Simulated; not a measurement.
Turn this script for the program through its Python package into the input file that the command-line program reads.

`scf_capd3o4.py`:
```python
# -*- coding: utf-8 -*-
"""Single point of CaPd3O4."""

from collections import Counter
import json

import dft as az
from pymatgen.core import Lattice, Structure
from pymatgen.io.ase import AseAtomsAdaptor

pmg_structure = Structure(
    Lattice([(5.747, 0.0, 0.0), (0.0, 5.747, 0.0), (0.0, 0.0, 5.747)]),
    ["Ca", "Ca", "Pd", "Pd", "Pd", "Pd", "Pd", "Pd", "O", "O", "O", "O", "O", "O", "O", "O"],
    [
        (0.0, 0.0, 0.0),
        (0.5, 0.5, 0.5),
        (0.25, 0.0, 0.5),
        (0.5, 0.75, 0.0),
        (0.75, 0.0, 0.5),
        (0.5, 0.25, 0.0),
        (0.0, 0.5, 0.75),
        (0.0, 0.5, 0.25),
        (0.25, 0.25, 0.25),
        (0.25, 0.75, 0.75),
        (0.75, 0.75, 0.25),
        (0.75, 0.25, 0.75),
        (0.75, 0.75, 0.75),
        (0.75, 0.25, 0.25),
        (0.25, 0.25, 0.75),
        (0.25, 0.75, 0.25),
    ],
)
xtal = az.Crystal.from_ase(AseAtomsAdaptor.get_atoms(pmg_structure))

# functional, basis and sampling
calculation = (
    xtal.calculation()
    .functional("revpbe")
    .basis(380)
    .accuracy("high")
    .kpoints(5, 5, 5, shift=0.5)
    .occupations("fermi_dirac")
    .mixing("anderson", preconditioner="kerker")
    .scf(extra_bands=4)
    .forces()
    .band_table()
)
outcome = calculation.run()
report = outcome.report

for key in ("converged", "n_iterations", "n_electrons", "n_kpoints", "n_pw", "n_symmetry_ops", "free_energy_ev", "fermi_energy_ev"):
    print(f"{key:18s} {report[key]}")

keep = ["free_energy_ev", "energy_sigma0_ev", "fermi_energy_ev", "n_iterations", "converged", "magnetization_mub", "n_kpoints"]
with open("capd3o4.json", "w") as handle:
    json.dump({key: report[key] for key in keep}, handle, indent=1)

told = Counter((n["data"]["severity"], n["data"]["kind"]) for n in outcome.notices if n["event"] == "notice")
for (severity, kind), count in sorted(told.items()):
    print(f"{severity:8s} {kind} x{count}")

# forces in eV per angstrom
print("forces (eV/A)")
for site, force in zip(outcome.lattice.sites, report["forces_ev_ang"]):
    print(f"  {site.symbol:2s} {force[0]:9.4f} {force[1]:9.4f} {force[2]:9.4f}")

fermi = report["fermi_energy_ev"]
print("levels less the Fermi level (eV) at the first k-points")
for k, levels in list(zip(report["kpoints_frac"], report["eigenvalues_ev"]))[:3]:
    print("k = ({:.3f}, {:.3f}, {:.3f})".format(*k))
    print("   ", " ".join(f"{e - fermi:.3f}" for e in levels))

print("energy terms (eV)")
for term, value in report["components"].items():
    if abs(value) > 1e-9:
        print(f"  {term:26s} {value:16.5f}")
```

`python scf_capd3o4.py` gives:
```text
DeckWarning: basis.ecutwfc = 380 eV is below the records' recommended 420 eV, and the density's cutoff is lower with it unless basis.ecutrho_ratio is high enough to keep the records' density cutoff: compare with a run at a higher cutoff
converged          True
n_iterations       8
n_electrons        176.0
n_kpoints          10
n_pw               3191
n_symmetry_ops     48
free_energy_ev     -50057.584463100924
fermi_energy_ev    14.199211097303236
audit    band_cg_iterations x1
forces (eV/A)
  Ca    0.0000    0.0000   -0.0000
  Ca    0.0000    0.0000    0.0000
  Pd   -0.0000   -0.0000    0.0000
  Pd   -0.0000    0.0000    0.0000
  Pd    0.0000   -0.0000    0.0000
  Pd    0.0000   -0.0000    0.0000
  Pd    0.0000    0.0000    0.0000
  Pd    0.0000    0.0000    0.0000
  O     0.0000    0.0000    0.0000
  O     0.0000    0.0000    0.0000
  O     0.0000   -0.0000    0.0000
  O     0.0000    0.0000    0.0000
  O     0.0000    0.0000   -0.0000
  O     0.0000   -0.0000   -0.0000
  O     0.0000   -0.0000   -0.0000
  O     0.0000   -0.0000   -0.0000
levels less the Fermi level (eV) at the first k-points
k = (0.100, 0.100, 0.100)
    -84.910 -84.909 -84.909 -84.900 -84.900 -84.900 -50.860 -50.860 -50.860 -50.845 -50.842 -50.842 -50.837 -50.837 -50.837 -50.834 -50.833 -50.833 -50.302 -50.302 -50.297 -50.176 -50.176 -50.176 -39.801 -39.799 -21.152 -21.152 -21.111 -20.928 -20.867 -20.867 -19.599 -18.790 -18.766 -18.766 -18.666 -18.593 -18.523 -18.523 -7.361 -7.361 -6.878 -6.781 -6.781 -6.657 -6.657 -6.487 -6.460 -6.117 -6.117 -5.742 -5.719 -5.719 -5.123 -4.920 -4.920 -4.212 -4.212 -4.144 -3.831 -3.782 -3.782 -3.486 -3.295 -3.295 -3.004 -3.004 -2.912 -2.753 -2.659 -2.659 -2.571 -2.571 -2.567 -2.014 -2.014 -1.814 -1.350 -1.208 -1.208 -1.118 -1.058 -1.058 -0.788 -0.555 -0.155 -0.155 0.054 1.661 1.661 1.799
k = (0.100, 0.100, 0.300)
    -84.910 -84.909 -84.907 -84.902 -84.900 -84.900 -50.860 -50.860 -50.856 -50.847 -50.843 -50.842 -50.839 -50.837 -50.835 -50.835 -50.834 -50.833 -50.302 -50.300 -50.277 -50.200 -50.176 -50.176 -39.800 -39.799 -21.153 -21.101 -21.042 -21.023 -20.924 -20.889 -19.389 -18.842 -18.839 -18.793 -18.714 -18.647 -18.485 -18.480 -7.286 -7.186 -6.938 -6.878 -6.819 -6.743 -6.651 -6.438 -6.307 -6.095 -6.030 -5.542 -5.462 -5.292 -5.223 -5.180 -4.850 -4.825 -4.178 -4.103 -4.002 -3.980 -3.742 -3.702 -3.554 -3.160 -3.039 -3.025 -2.810 -2.711 -2.675 -2.595 -2.470 -2.434 -2.414 -1.987 -1.826 -1.625 -1.530 -1.321 -1.295 -1.262 -1.196 -1.065 -1.052 -0.815 -0.231 -0.167 0.072 1.227 1.539 1.634
k = (0.100, 0.100, -0.500)
    -84.909 -84.909 -84.905 -84.905 -84.900 -84.900 -50.860 -50.860 -50.850 -50.850 -50.843 -50.843 -50.838 -50.838 -50.834 -50.834 -50.834 -50.834 -50.301 -50.301 -50.239 -50.239 -50.176 -50.176 -39.800 -39.800 -21.111 -21.111 -21.013 -21.013 -20.958 -20.958 -19.076 -19.076 -18.868 -18.868 -18.685 -18.685 -18.456 -18.456 -7.204 -7.204 -6.981 -6.981 -6.828 -6.828 -6.309 -6.309 -6.002 -6.002 -5.812 -5.812 -5.699 -5.699 -5.024 -5.024 -4.779 -4.779 -4.281 -4.281 -4.017 -4.017 -3.878 -3.878 -3.455 -3.455 -2.983 -2.983 -2.615 -2.615 -2.525 -2.525 -2.390 -2.390 -2.205 -2.205 -1.779 -1.779 -1.576 -1.576 -1.385 -1.385 -1.202 -1.202 -0.932 -0.932 -0.239 -0.239 0.601 0.601 1.513 1.513
energy terms (eV)
  e_band                          -1415.51048
  e_kinetic                        5039.97401
  e_local                        -16354.98403
  e_nonlocal                       1805.84313
  e_hartree                        6418.08727
  e_xc                            -1880.62779
  e_vxc                           -2366.98758
  e_paw                          -25523.31422
  e_vpaw                          -2375.55288
  e_augmentation_tail                 0.02139
  e_ewald                        -19561.81819
  e_core_change                      -0.66757
  e_smearing                         -0.09846
```
(Warnings from the package without file and line.)

`input.yaml`:
```yaml
crystal:
  lattice:
    - [5.747, 0.0, 0.0]
    - [0.0, 5.747, 0.0]
    - [0.0, 0.0, 5.747]
  atoms:
    - { symbol: Ca, position: [0.0, 0.0, 0.0] }
    - { symbol: Ca, position: [0.5, 0.5, 0.5] }
    - { symbol: Pd, position: [0.25, 0.0, 0.5] }
    - { symbol: Pd, position: [0.5, 0.75, 0.0] }
    - { symbol: Pd, position: [0.75, 0.0, 0.5] }
    - { symbol: Pd, position: [0.5, 0.25, 0.0] }
    - { symbol: Pd, position: [0.0, 0.5, 0.75] }
    - { symbol: Pd, position: [0.0, 0.5, 0.25] }
    - { symbol: O, position: [0.25, 0.25, 0.25] }
    - { symbol: O, position: [0.25, 0.75, 0.75] }
    - { symbol: O, position: [0.75, 0.75, 0.25] }
    - { symbol: O, position: [0.75, 0.25, 0.75] }
    - { symbol: O, position: [0.75, 0.75, 0.75] }
    - { symbol: O, position: [0.75, 0.25, 0.25] }
    - { symbol: O, position: [0.25, 0.25, 0.75] }
    - { symbol: O, position: [0.25, 0.75, 0.25] }
accuracy: high
basis:
  ecutwfc: 380.0
kpoints:
  mp_grid: { grid: [5, 5, 5], shift: [0.5, 0.5, 0.5] }
hamiltonian:
  xc: revpbe
scf:
  n_extra_bands: 4
  mixing: { algorithm: anderson, preconditioner: kerker }
  occupations: { method: fermi_dirac }
output:
  forces: true
  eigenvalues: true
```

Launched from the shell:
```console
$ dft run input.yaml --threads 1 --pin off --max-ram 3072MiB --backend cpu --events-out ev --progress --plain --runs-dir out
Warning: basis.ecutwfc = 380 eV is below the records' recommended 420 eV, and the density's cutoff is lower with it unless basis.ecutrho_ratio is high enough to keep the records' density cutoff: compare with a run at a higher cutoff
scf.n_extra_bands = 4 over 88 filled bands (N_el = 176.0): the run solves 92 bands
Engine: dft, aarch64-unknown-linux-gnu
Pseudopotentials: kind: paw
Pseudopotential: Ca, paw, valence charge 10, recommended cutoff 420 eV (normal), Ca.paw
Pseudopotential: Pd, paw, valence charge 18, recommended cutoff 420 eV (normal), Pd.paw
Pseudopotential: O, paw, valence charge 6, recommended cutoff 420 eV (normal), O.paw
Functional definition: revPBE
  parameter kappa = 1.245
  parameter beta = 0.06672455060314922
  exchange = pbe_x(kappa = kappa, mu = beta*pi^2/3)
  correlation = pbe_c(beta = beta)
Crystal: 16 atoms, lattice volume = 189.812 Å³
Basis set: ecut = 380 eV, 3191 PW (Γ), exchange–correlation on 90×90×90 points (8 copies of the dense FFT grid, shifted against one another)
Bands: 92, of which v1, the nominal top of the filled ones, is band 88 counted from 1 (87 counted from 0)
Symmetry: 48 space group operations
Space group: Pm-3n (ITA 223), of the structure as read, at distance tolerance 5.7e-5 Å
k-points: 10 of 125
Non-local potential: Ca, projectors of the file, l = 0: 3, l = 1: 2, l = 2: 2
Non-local potential: Pd, projectors of the file, l = 0: 2, l = 1: 2, l = 2: 2, l = 3: 1
Non-local potential: O, projectors of the file, l = 0: 2, l = 1: 2, l = 2: 1
PAW form: soft (Blöchl's): semilocal exchange-correlation on the pseudo side does not see the compensation charge
PAW frozen core: Ca, regenerated for the run's functional, and the local potential with it (the file was generated under x = pbe(κ = 0.804, μ = 0.2195149727645171), c = pbe(β = 0.06672455060314922))
PAW frozen core: Pd, regenerated for the run's functional, and the local potential with it (the file was generated under x = pbe(κ = 0.804, μ = 0.2195149727645171), c = pbe(β = 0.06672455060314922))
PAW frozen core: O, regenerated for the run's functional, and the local potential with it (the file was generated under x = pbe(κ = 0.804, μ = 0.2195149727645171), c = pbe(β = 0.06672455060314922))
PAW one-centre angular grid: Ca, 110 points (default); XC on 64 Gauss nodes
PAW one-centre angular grid: Pd, 590 points (default); XC on 64 Gauss nodes
PAW one-centre angular grid: O, 110 points (default); XC on 64 Gauss nodes
Initial density: superposition of atomic densities (neutral atoms: chi_scale 0, normalization atom), corrected by the library's trained network
Initial wavefunctions: pseudopotential atomic-orbital guess
Functional: x = revpbe(κ = 1.245, μ = 0.2195149727645171), c = pbe(β = 0.06672455060314922)
SCF iter   1: F=—  HF=-50057.592649 eV  |F-HF|=—  |Δ(HF+E_count)|=         —  Δρ=7.37e-3  dr2=4.65e-2  ethr=1.77e-3  ⟨swp⟩=5.1  Hψ=3543  notcnv=0
SCF iter   2: F=—  HF=-50057.586413 eV  |F-HF|=—  |Δ(HF+E_count)|=   6.24e-3  Δρ=3.53e-3  dr2=1.28e-2  ethr=2.64e-5  ⟨swp⟩=1.2  Hψ=1239  notcnv=0  κ⁻¹=1.0e0(r=1)
SCF iter   3: F=—  HF=-50057.584378 eV  |F-HF|=—  |Δ(HF+E_count)|=   2.03e-3  Δρ=8.72e-4  dr2=9.00e-4  ethr=7.27e-6  ⟨swp⟩=2.4  Hψ=1576  notcnv=0  κ⁻¹=7.0e-3(r=2)
SCF iter   4: F=—  HF=-50057.584377 eV  |F-HF|=—  |Δ(HF+E_count)|=   9.83e-7  Δρ=4.58e-4  dr2=2.56e-4  ethr=5.11e-7  ⟨swp⟩=1.2  Hψ=923  notcnv=0  κ⁻¹=1.6e-3(r=3)
SCF iter   5: F=—  HF=-50057.584414 eV  |F-HF|=—  |Δ(HF+E_count)|=   3.68e-5  Δρ=1.73e-4  dr2=2.42e-5  ethr=1.45e-7  ⟨swp⟩=2.0  Hψ=1364  notcnv=0  κ⁻¹=1.7e-4(r=4)
SCF iter   6: F=—  HF=-50057.584456 eV  |F-HF|=—  |Δ(HF+E_count)|=   4.22e-5  Δρ=7.36e-5  dr2=3.63e-6  ethr=1.38e-8  ⟨swp⟩=2.0  Hψ=1401  notcnv=0  κ⁻¹=8.4e-6(r=5)
SCF iter   7: F=—  HF=-50057.584463 eV  |F-HF|=—  |Δ(HF+E_count)|=   6.41e-6  Δρ=1.64e-5  dr2=1.59e-7  ethr=2.06e-9  ⟨swp⟩=2.0  Hψ=1548  notcnv=0  κ⁻¹=2.2e-7(r=6)
SCF iter   8: F=-50057.584463 eV  HF=-50057.584463 eV  |F-HF|=5.43e-8  |Δ(HF+E_count)|=   3.05e-7  Δρ=7.01e-6  dr2=4.89e-8  ethr=5.68e-11  ⟨swp⟩=3.9  Hψ=2837  notcnv=0
SCF 1 converged in 8 iterations: F = -50057.584463 eV  dr2 = 4.89e-8
  greatest PAW one-centre occupation: 1.000 electrons in one spin orbital (limit 2), on the Pd atom at site 4 (counted from 0), in its partial waves of l = 0
SCF converged after 8 iterations
Stability not checked: this state was not tested for a lower state beside it, because the mixer in use, unlike msr1, does not test its closes by its own steps (another_mixer; see scf.mixing.algorithm and scf.lower_state_search)
Free energy (F): -50057.584463 eV
Harris-Foulkes:  -50057.584463 eV  (|F-HF|=5.43e-8)
Internal energy: -50057.486007 eV  (E = F + TS)
E sigma→0 (E₀):  -50057.535235 eV
Entropy (-TS):   -0.098456 eV (-6.154 meV/atom)
Fermi energy:    14.199211 eV
--- Per-component energies (eV) ---
  E_band       = -1415.510477
  E_kinetic    = 5039.974012
  E_local      = -16354.984031  (includes V_loc(G=0)·N_el)
  E_nonlocal   = 1805.843135
  E_hartree    = 6418.087269
  E_xc         = -1880.627794
  E_vxc        = -2366.987585  (∫ρ·V_xc dr)
  E_paw        = -25523.314222  (= ΣΔE_a)
  E_vpaw       = -2375.552876  (= ΣTr[D̂ρ^β])
  E_aug_tail   = 0.021393  (compensation charges beyond the density's cutoff)
  E_ewald      = -19561.818194
  E_core_change = -0.667575  (= ΣΔE_core)
  E_smearing   = -0.098456  (= −TS)
  E_closure    = 0.000000  (closes the sum)
  Σ components = -50057.584463   (vs F -50057.584463, Δ=0.00e0)
--- Forces (eV/Å), atoms counted from 1 ---
  atom   1  Ca     0.00000000     0.00000000    -0.00000000
  atom   2  Ca     0.00000000     0.00000000     0.00000000
  atom   3  Pd    -0.00000000    -0.00000000     0.00000000
  atom   4  Pd    -0.00000000     0.00000000     0.00000000
  atom   5  Pd     0.00000000    -0.00000000     0.00000000
  atom   6  Pd     0.00000000    -0.00000000     0.00000000
  atom   7  Pd     0.00000000     0.00000000     0.00000000
  atom   8  Pd     0.00000000     0.00000000     0.00000000
  atom   9  O      0.00000000     0.00000000     0.00000000
  atom  10  O      0.00000000     0.00000000     0.00000000
  atom  11  O      0.00000000    -0.00000000     0.00000000
  atom  12  O      0.00000000     0.00000000     0.00000000
  atom  13  O      0.00000000     0.00000000    -0.00000000
  atom  14  O      0.00000000    -0.00000000    -0.00000000
  atom  15  O      0.00000000    -0.00000000    -0.00000000
  atom  16  O      0.00000000    -0.00000000    -0.00000000
  max |Σ_I F_I| component: 3.79e-18 eV/Å
--- Band table (eV; the first three rows and the last of 10) ---
  k-point 0: bands = ["-70.7109", "-70.7093", "-70.7093", "-70.7009", "-70.7009", "-70.7008", "-36.6607", "-36.6606", "-36.6606", "-36.6454", "-36.6425", "-36.6425", "-36.6381", "-36.6381", "-36.6380", "-36.6350", "-36.6336", "-36.6336", "-36.1033", "-36.1033", "-36.0977", "-35.9770", "-35.9769", "-35.9769", "-25.6017", "-25.5994", "-6.9527", "-6.9527", "-6.9117", "-6.7290", "-6.6681", "-6.6681", "-5.3997", "-4.5909", "-4.5669", "-4.5669", "-4.4667", "-4.3935", "-4.3243", "-4.3243", "6.8379", "6.8379", "7.3209", "7.4185", "7.4185", "7.5419", "7.5419", "7.7122", "7.7396", "8.0819", "8.0819", "8.4573", "8.4802", "8.4802", "9.0757", "9.2795", "9.2795", "9.9870", "9.9870", "10.0548", "10.3687", "10.4174", "10.4174", "10.7129", "10.9046", "10.9046", "11.1955", "11.1955", "11.2873", "11.4457", "11.5399", "11.5399", "11.6281", "11.6281", "11.6318", "12.1856", "12.1856", "12.3848", "12.8496", "12.9912", "12.9912", "13.0814", "13.1411", "13.1411", "13.4115", "13.6444", "14.0439", "14.0439", "14.2533", "15.8598", "15.8598", "15.9979"]
  k-point 1: bands = ["-70.7104", "-70.7096", "-70.7079", "-70.7026", "-70.7009", "-70.7008", "-36.6609", "-36.6607", "-36.6567", "-36.6473", "-36.6435", "-36.6423", "-36.6396", "-36.6375", "-36.6361", "-36.6356", "-36.6346", "-36.6339", "-36.1026", "-36.1005", "-36.0775", "-36.0008", "-35.9770", "-35.9769", "-25.6012", "-25.5997", "-6.9537", "-6.9018", "-6.8429", "-6.8240", "-6.7243", "-6.6896", "-5.1896", "-4.6430", "-4.6395", "-4.5942", "-4.5150", "-4.4477", "-4.2862", "-4.2813", "6.9134", "7.0134", "7.2610", "7.3211", "7.3798", "7.4558", "7.5486", "7.7609", "7.8927", "8.1044", "8.1690", "8.6567", "8.7371", "8.9072", "8.9762", "9.0190", "9.3493", "9.3741", "10.0212", "10.0961", "10.1970", "10.2189", "10.4576", "10.4977", "10.6452", "11.0395", "11.1600", "11.1744", "11.3896", "11.4885", "11.5246", "11.6043", "11.7290", "11.7654", "11.7855", "12.2124", "12.3730", "12.5739", "12.6690", "12.8778", "12.9047", "12.9377", "13.0027", "13.1344", "13.1473", "13.3841", "13.9686", "14.0322", "14.2714", "15.4260", "15.7384", "15.8328"]
  k-point 2: bands = ["-70.7099", "-70.7099", "-70.7053", "-70.7053", "-70.7008", "-70.7008", "-36.6610", "-36.6610", "-36.6507", "-36.6507", "-36.6441", "-36.6441", "-36.6389", "-36.6389", "-36.6352", "-36.6352", "-36.6345", "-36.6345", "-36.1014", "-36.1014", "-36.0394", "-36.0394", "-35.9769", "-35.9769", "-25.6004", "-25.6004", "-6.9113", "-6.9113", "-6.8139", "-6.8139", "-6.7583", "-6.7583", "-4.8764", "-4.8764", "-4.6693", "-4.6693", "-4.4854", "-4.4854", "-4.2570", "-4.2570", "6.9947", "6.9947", "7.2182", "7.2182", "7.3711", "7.3711", "7.8904", "7.8904", "8.1974", "8.1974", "8.3868", "8.3868", "8.5001", "8.5001", "9.1752", "9.1752", "9.4203", "9.4203", "9.9187", "9.9187", "10.1819", "10.1819", "10.3212", "10.3212", "10.7447", "10.7447", "11.2162", "11.2162", "11.5839", "11.5839", "11.6746", "11.6746", "11.8094", "11.8094", "11.9939", "11.9939", "12.4197", "12.4197", "12.6228", "12.6228", "12.8139", "12.8139", "12.9974", "12.9974", "13.2675", "13.2675", "13.9602", "13.9602", "14.8003", "14.8003", "15.7117", "15.7117"]
  k-point 9: bands = ["-70.7054", "-70.7054", "-70.7054", "-70.7054", "-70.7054", "-70.7054", "-36.6593", "-36.6593", "-36.6440", "-36.6440", "-36.6440", "-36.6440", "-36.6440", "-36.6440", "-36.6366", "-36.6366", "-36.6366", "-36.6366", "-36.0394", "-36.0394", "-36.0394", "-36.0394", "-36.0394", "-36.0394", "-25.6001", "-25.6001", "-6.8354", "-6.8354", "-6.8354", "-6.8354", "-6.8354", "-6.8354", "-4.6114", "-4.6114", "-4.6114", "-4.6114", "-4.6114", "-4.6114", "-4.4523", "-4.4523", "7.0469", "7.0469", "7.0469", "7.0469", "7.0469", "7.0469", "8.8598", "8.8598", "8.8598", "8.8598", "8.8598", "8.8598", "9.1690", "9.1690", "9.1690", "9.1690", "9.2101", "9.2101", "9.3580", "9.3580", "9.3580", "9.3580", "9.3580", "9.3580", "11.3267", "11.3267", "11.3267", "11.3267", "11.3267", "11.3267", "12.2520", "12.2520", "12.2520", "12.2520", "12.3355", "12.3355", "12.3355", "12.3355", "12.3355", "12.3355", "12.7470", "12.7470", "12.7470", "12.7470", "12.7470", "12.7470", "12.8541", "12.8541", "15.2227", "15.2227", "15.2227", "15.2227"]
```

Reading the output:
- The settings weren't tested for convergence.
- The cutoff lies under the one recommended for these potentials.
- The run is spin-unpolarised.
- The energy terms are those on the plane-wave grid, with the one-centre PAW part apart; e_band, e_vxc and e_vpaw aren't summands of the total.
- The computed bands are complete only to about 1.0 eV above the Fermi level.
- The zero of the levels is a convention of the potentials, so an absolute Fermi energy is no work function.
- An opening on this mesh may only mean that it misses a point where bands touch.
- The structure is a deposited one; some such entries were measured under pressure or heat, so a shift against it needn't be the functional's error alone.
- Levels are Kohn-Sham eigenvalues on this mesh, without spin-orbit coupling.
- Cost: of the order of 9 core-seconds.

(A comment or docstring line of the script was reworded after the run, the code is as it ran; lines on the test bed's own set-up are left out of the output.)
